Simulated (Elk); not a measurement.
# MgTe (P6_3mc): what TB-mBJ changes

```
Mg Te
1.0
     4.52000    0.00000    0.00000
    -2.26000    3.91443    0.00000
     0.00000    0.00000    7.33000
Mg Te
2 2
Direct
  0.33333 0.66667 0.00000
  0.66667 0.33333 0.50000
  0.33333 0.66667 0.38500
  0.66667 0.33333 0.88500
```

The conventional cell has a = 4.520 Å, b = 4.520 Å, c = 7.330 Å, α = 90.00°, β = 90.00°, γ = 120.00°. Mg (atom 1) is surrounded by 4 Te at 2.74 to 2.82 Å. Te (atom 3) is surrounded by 4 Mg at 2.74 to 2.82 Å.

Computed, not measured; unless marked otherwise by LDA, all-electron APW+lo in Elk 11.2.3 with local patches, scalar-relativistic. k mesh 6×6×4, Fermi-Dirac smearing of 0.027 eV, RKmax 7.5. Cell and positions are as listed in the database, not relaxed.

**Question.** The LDA gap on a 8×8×4 mesh is 2.317 eV. What does the TB-mBJ potential give (8×8×4 mesh)?

**Answer.** 3.664 eV with c = 1.197; the least direct gap is 3.664 eV.

**Question.** How do the optical peaks compare (independent particles; heights depend on the line widths given, and the highest peak can be another feature in each run)?

**Answer.** LDA:

* Window top: 20 eV
* Line width: 0.1088 eV
* Further gaussian width: 0.3 eV
* Highest loss peak energy x: 13.74 eV
* Highest loss peak height x: 2.659
* Highest eps2 peak energy x: 4.408 eV
* Highest eps2 peak height x: 12.85
* Highest loss peak energy z: 13.53 eV
* Highest loss peak height z: 2.843
* Highest eps2 peak energy z: 4.342 eV
* Highest eps2 peak height z: 12.98
* Refractive index at 1 eV, x-polarised: 2.563

TB-mBJ:

* Window top: 20 eV
* Line width: 0.1088 eV
* Further gaussian width: 0.3 eV
* Highest loss peak energy x: 15.34 eV
* Highest loss peak height x: 3.052
* Highest eps2 peak energy x: 5.33 eV
* Highest eps2 peak height x: 10.77
* Highest loss peak energy z: 14.05 eV
* Highest loss peak height z: 2.977
* Highest eps2 peak energy z: 5.262 eV
* Highest eps2 peak height z: 11.91
* Refractive index at 1 eV, x-polarised: 2.231
* Refractive index at 2 eV, x-polarised: 2.316

**Question.** How do the band masses compare? Directions are Cartesian, branches that no parabola fits are left out, and branches are counted from each run's own edge, so equal numbers needn't be the same band.

**Answer.** LDA:

```
Band gap : 2.317 eV
```

```tsv
side	k a (r.l.u.)	k b (r.l.u.)	k c (r.l.u.)	direction	number	level from edge (eV)	band mass (mₑ)
valence	0	0	0	x	3	-0.151	-0.176
valence	0	0	0	x	2	-0.151	-2.71
valence	0	0	0	x	1	0	-2.15
conduction	0	0	0	x	1	0	0.17
valence	0	0	0	z	3	-0.151	-2.02
valence	0	0	0	z	2	-0.151	-2.02
valence	0	0	0	z	1	0	-0.142
conduction	0	0	0	z	1	0	0.149
valence	0	0	0	x+y	3	-0.151	-0.176
valence	0	0	0	x+y	2	-0.151	-2.71
valence	0	0	0	x+y	1	0	-2.15
conduction	0	0	0	x+y	1	0	0.17
valence	0	0	0	x+y+z	3	-0.151	-0.252
valence	0	0	0	x+y+z	2	-0.151	-2.43
valence	0	0	0	x+y+z	1	0	-0.377
conduction	0	0	0	x+y+z	1	0	0.162
```

TB-mBJ:

```json
{
 "Band gap": "3.664 eV"
}
```

```tsv
side	k a (r.l.u.)	k b (r.l.u.)	k c (r.l.u.)	direction	number	level from edge (eV)	band mass (mₑ)
valence	0	0	0	x	3	-0.155	-0.259
valence	0	0	0	x	2	-0.155	-2.8
valence	0	0	0	x	1	0	-2.33
conduction	0	0	0	x	1	0	0.24
conduction	0	0	0	x	2	0.132	0.245
valence	0	0	0	z	3	-0.155	-2.18
valence	0	0	0	z	2	-0.155	-2.18
valence	0	0	0	z	1	0	-0.206
conduction	0	0	0	z	1	0	0.208
conduction	0	0	0	z	2	0.132	1.04
valence	0	0	0	x+y	3	-0.155	-0.259
valence	0	0	0	x+y	2	-0.155	-2.8
valence	0	0	0	x+y	1	0	-2.33
conduction	0	0	0	x+y	1	0	0.24
conduction	0	0	0	x+y	2	0.132	0.245
valence	0	0	0	x+y+z	3	-0.155	-0.366
valence	0	0	0	x+y+z	2	-0.155	-2.55
valence	0	0	0	x+y+z	1	0	-0.526
conduction	0	0	0	x+y+z	1	0	0.229
conduction	0	0	0	x+y+z	2	0.132	0.328
```

**Question.** How do the TB-mBJ gap and conduction levels move with ln V (eV, read on the k mesh of the ground-state run, against the valence maximum; volume scaled by ±2 % with shape and fractional positions held)?

**Answer.** 

```
Gap slope      : -4.727 eV
TB-mBJ c slope : -0.06861
```

| name | level slope (eV) |
| --- | --- |
| Gamma | -4.73 |
| M | 0.48 |
| K | 1.8 |
| A | -3.04 |
| L | -0.34 |
| H | -0.85 |

Known limits: no spin-orbit coupling on heavy atoms; TB-mBJ has no energy functional, levels alone carry meaning; semilocal gaps are low, and what follows the gap (onsets, screening, light masses) shifts with it; this read-out of Elk was held against a second program or published values on a few crystals only; spectra summed at the mesh points alone; TB-mBJ tends to narrow bands, so its masses often come out heavy.

Time and hardware: 9 timed runs behind this (inputs of 4 atoms) took 3.1 to 58 s of wall time each (median 15 s), on 2 threads of Intel Xeon 6975P-C (Granite Rapids). Launch command: `OMP_NUM_THREADS=2 elk`. The hosts were shared with other jobs.
